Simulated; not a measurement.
# BaO: convergence with LAPW's basis error target

An exercise on one series of results from a longer session: the logs are not shown, and one member is left open.

Program: an electronic-structure code. Level of theory: DFT, PBE, all-electron LAPW, scalar-relativistic. These are calculated values, not measurements.

## The starting structure

It takes space group Fm-3m (No. 225, cubic). Conventional cell: a = 5.500 Å, b = 5.500 Å, c = 5.500 Å, α = 90.00°, β = 90.00°, γ = 90.00°. Around Ba (site symmetry m-3m) lie 6 O at 2.75 Å. O (site symmetry m-3m) is surrounded by 6 Ba at 2.75 Å.

Coordinates:

```cif
data_structure
_symmetry_space_group_name_H-M 'Fm-3m'
_symmetry_Int_Tables_number 225
_cell_length_a 5.5000
_cell_length_b 5.5000
_cell_length_c 5.5000
_cell_angle_alpha 90.000
_cell_angle_beta 90.000
_cell_angle_gamma 90.000
_cell_volume 166.38
loop_
_atom_site_label
_atom_site_type_symbol
_atom_site_symmetry_multiplicity
_atom_site_Wyckoff_symbol
_atom_site_fract_x
_atom_site_fract_y
_atom_site_fract_z
_atom_site_occupancy
Ba1 Ba 4 a 0.00000 0.00000 0.00000 1
O1 O 4 b 0.50000 0.00000 0.00000 1
```

The file gives the conventional cell by its symmetry; the runs use the cell typed in the input.

The geometry is a database entry used as it stands. It may stem from high pressure or temperature, or be incomplete, so it serves as a test cell.

Atoms are numbered in the order of the input: Ba1, O2.

Set-up of the first run:

Contents of input.yaml:

```yaml
crystal:
  lattice:
    - [0.0, 2.75, 2.75]
    - [2.75, 0.0, 2.75]
    - [2.75, 2.75, 0.0]
  atoms:
    - { symbol: Ba, position: [0.0, 0.0, 0.0] }
    - { symbol: O, position: [0.5, 0.5, 0.5] }
kpoints:
  mp_grid: { grid: [8, 8, 8] }
scf:
  occupations: { method: fermi_dirac, width: 0.02 }
hamiltonian:
  xc: pbe
  pseudopotentials: { kind: all_electron, lapw: { basis_error: 0.03 } }
output:
  forces: true
  stress: true
  eigenvalues: true
```

Among the steps run: With basis error target 0.03 eV/atom; With basis error target 0.01 eV/atom; With basis error target 0.003 eV/atom; With basis error target 0.0001 eV/atom.

One table of the session follows, with a row left open; its other results are not shown here.

```
basis error target (eV/atom)  pressure (GPa)
                        0.03            3.09
                        0.01            3.05
                       0.003               ?
                      0.0001            3.03
```

Estimate the missing values for basis error target (eV/atom) = 0.003.

Worked estimate for «pressure (GPa)». A straight line through the neighbours (0.01, 3.05) and (0.0001, 3.03) gives 3.05 + (3.03 − 3.05) × (0.003 − 0.01) / (0.0001 − 0.01) = 3.04; a parabola fitted to 3 rows on both sides gives 3.04.

**Answer.** pressure (GPa): 3.04. In «pressure (GPa)» the line misses by 0.00 and the parabola by 0.00.

Energies are those extrapolated to zero smearing.

Timing: 4 timed runs behind this (inputs of 2 atoms) needed 2.8 to 9.4 s of wall time each, on one thread (processor not recorded). The program was a development build.
